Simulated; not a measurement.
# Computed properties of TlSe (I4/mcm)

All numbers come from a plane-wave code. Non-magnetic throughout; all numbers are computed.

An 8-atom cell of TlSe (I4/mcm) from a materials database, relaxed with r2SCAN+rVV10. The symmetry is I4/mcm (No. 140, tetragonal); a = 8.022 Å, c = 7.028 Å in the conventional setting, 28.27 Å³ an atom. Tl has 8 Se at 3.43 Å and 2 Tl at 3.51 Å; Tl has 4 Se at 2.70 Å and 2 Tl at 3.51 Å; Se has 6 Tl at 2.70–3.43 Å.

```
CELL_PARAMETERS angstrom
-4.01118 4.01118 3.51406
4.01118 -4.01118 3.51406
4.01118 4.01118 -3.51406
ATOMIC_POSITIONS crystal
Tl 0.75000 0.75000 0.00000
Tl 0.25000 0.25000 0.00000
Tl 0.75000 0.25000 0.50000
Tl 0.25000 0.75000 0.50000
Se 0.18019 0.68019 0.86037
Se 0.31981 0.18019 0.50000
Se 0.68019 0.81981 0.50000
Se 0.81981 0.31981 0.13963
```

Gaps on the r2SCAN+rVV10 cell, each the least over its mesh and the special points:
```
  level  k mesh             gap (eV)      kind           edges  least direct gap (eV)
    LDA   6×6×6  none (overlap 0.14)         –               –                      –
    PBE   6×6×6  none (overlap 0.05)         –               –                      –
PBE+SOC   6×6×6  none (overlap 0.08)         –               –                      –
 r2SCAN   6×6×6                 0.16  indirect  M → X–P (0.50)                   0.84
  HSE06   4×4×4                 0.48  indirect  M → X–P (0.50)                   1.07
   PBE0   4×4×4                 1.06  indirect  M → X–P (0.50)                   1.67
```
LDA, PBE, PBE+SOC, r2SCAN, HSE06: smearing of 0.02 eV; the others have fixed occupations.
Wave cutoffs: 420 eV, 500 eV (r2SCAN).
Points off the special ones are mesh points or PBE's searched band edges, reused at the other levels.

HSE06 gives an indirect gap of 0.48 eV, from M to X–P (0.50 of the way from X); the least direct gap is 1.07 eV at Z. PBE+SOC gives no gap: the lowest nominally empty band dips 0.08 eV below the top of the last filled one (its bottom at X–P (0.50 of the way from X), the top at M), so the cell is a metal or semimetal at this level.

The levels disagree on the kind of gap: indirect with r2SCAN, HSE06, PBE0; no gap with LDA, PBE, PBE+SOC.

Only the levels marked +SOC include spin-orbit coupling.

The meshes of the hybrids are coarse, so their gaps aren't converged to the digits shown.

Timing: 8 timed runs behind this (inputs of 8 atoms) needed 10 s to 2.6 min of wall time each (median 25 s), on 2 threads of AMD EPYC 7R13 (Zen 3), plus one NVIDIA H100 GPU for 3 of the runs. For example: LDA single point, 10 s on 2 threads; PBE band structure, 20 s on 2 threads; r2SCAN single point, 23 s on 2 threads; r2SCAN+rVV10 relaxation, 64 s on 2 threads; PBE0 single point, 2.5 min on one NVIDIA H100 GPU, with 2 threads; HSE06 single point, 2.6 min on one NVIDIA H100 GPU, with 2 threads. Each time covers all that its run computed. The hosts were shared, and the program was a development build.
